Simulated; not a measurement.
# ZrAg: computed DOS

```
Zr Ag
1.0
     3.46800    0.00000    0.00000
     0.00000    3.46800    0.00000
     0.00000    0.00000    6.60300
Zr Ag
2 2
Direct
  0.00000 0.50000 0.64500
  0.50000 0.00000 0.35500
  0.00000 0.50000 0.10500
  0.50000 0.00000 0.89500
```

The cell is COD entry 1509569, as deposited and not checked against the literature; nothing was relaxed.

The calculation used DFT, PBE, all-electron LAPW, scalar-relativistic.

Numerical set-up: a Γ-centred 12×12×6 k mesh, Fermi–Dirac smearing of 0.05 eV, basis error target 1 meV/atom, no spin polarisation.

Which of the resolved shells contributes most within 0.3 eV of the Fermi level?

Zr 4d, with 67 % of all states there; Ag 5s follows with 6 %.

Where is the centre of the filled Ag 4d states between -14 eV and the top of the filled states?

-5.01 eV from the Fermi level.

Tabulate the density of states.

States per eV and cell, averaged over 0.4 eV, from -7.0 to 3.6 eV, with energies (bin centres) from the Fermi level; empty bins are left out. The partial columns, the largest 3 alone, are projections on Löwdin-orthogonalised atomic shells (those that the program's projection atoms carry: the occupied ones and, for some elements, an empty d or f shell; other empty shells have no column), summed over atoms of an element. Weights on diffuse s and p shells depend on that basis and aren't pure angular character.
```
E (eV)  total  Ag 4d  Zr 4d  Ag 5s
  -6.9   0.21   0.01   0.00   0.13
  -6.5   0.62   0.09   0.02   0.36
  -6.1   8.96   7.62   0.35   0.71
  -5.7  10.66   9.69   0.36   0.44
  -5.3   8.63   7.62   0.45   0.22
  -4.9   6.27   5.34   0.33   0.29
  -4.5  10.46   9.81   0.29   0.08
  -4.1   6.57   6.00   0.18   0.16
  -3.7   1.11   0.55   0.13   0.22
  -3.3   1.09   0.32   0.21   0.26
  -2.9   1.26   0.26   0.34   0.29
  -2.5   1.76   0.26   0.71   0.33
  -2.1   2.29   0.26   1.27   0.40
  -1.7   2.33   0.20   1.48   0.25
  -1.3   5.05   0.31   3.72   0.26
  -0.9   3.50   0.14   2.78   0.26
  -0.5   2.45   0.07   1.80   0.20
  -0.1   2.50   0.08   1.68   0.16
   0.3   2.09   0.06   1.45   0.09
   0.7   3.19   0.12   2.78   0.05
   1.1   5.15   0.22   4.56   0.09
   1.5   4.59   0.22   3.75   0.11
   1.9   5.27   0.24   4.02   0.26
   2.3   3.20   0.13   2.34   0.08
   2.7   0.91   0.03   0.64   0.02
   3.1   1.56   0.03   1.24   0.03
   3.5   2.75   0.04   2.31   0.08
```

Cost: the run behind this (4 atoms in its input) took 2.9 min (wall time) on one thread (processor not recorded). The program was a development build.
